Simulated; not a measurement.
## Bands of HfPt

```
Hf Pt
1.0
     3.23000    0.00000    0.00000
     0.00000    3.23000    0.00000
     0.00000    0.00000    3.23000
Hf Pt
1 1
Direct
  0.00000 0.00000 0.00000
  0.50000 0.50000 0.50000
```

Atoms are numbered in the order listed.

The cell comes from COD entry 1522741, which wasn't checked; take it as a given geometry.

Spin–orbit coupling is left out, though it moves levels of the heavy atoms by tenths of an eV or more.

Computed with DFT, PBEsol, all-electron LAPW, scalar-relativistic.

Settings: a Γ-centred 11×11×11 k mesh, Fermi–Dirac smearing of 0.03 eV, basis error target 1 meV/atom, no spin polarisation.

Points in fractions of the reciprocal vectors of this cell: Γ (0, 0, 0), X (0, 0.5, 0), M (0.5, 0.5, 0), R (0.5, 0.5, 0.5). The path joins them by straight lines in the order Γ–X–M–Γ–R–X–R–M; legs that retrace an earlier one aren't tabulated. Energies are in eV from the Fermi level.

Q: Is there a gap?

A: none: bands cross the Fermi level, a metal.

Q: List the levels between -14 and 8 eV at the symmetry points.

A: 
Γ: -12.24 (×3), -12.23 (×3), -12.22, -9.70, -6.34 (×2), -3.53 (×3), 1.19 (×2), 5.10 (×3), 7.26 (×3)
X: -12.27 (×2), -12.24 (×2), -12.24, -12.21 (×2), -6.02, -5.12, -5.02, -3.73 (×2), -2.95, -1.37, -1.21, 0.80 (×2), 3.71, 5.68
M: -12.26 (×2), -12.23 (×3), -12.21 (×2), -6.81, -6.61, -4.85 (×2), -1.96, -1.37, 0.16 (×2), 1.96, 4.91 (×2), 5.65
R: -12.25, -12.24 (×3), -12.21 (×3), -4.76 (×3), -2.73 (×3), -1.89 (×2), 2.53, 5.87 (×2)

Timing: the run behind this (2 atoms in its input) needed 27 s on one thread of Intel Xeon 6975P-C (Granite Rapids), with a peak memory of 0.49 GiB. Launch command: `dft run input.yaml --threads 1 --pin off --max-ram 3072MiB --backend cpu --events-out ev --progress --plain --runs-dir out`. The host was shared, so the time is rough. The program was a development build.
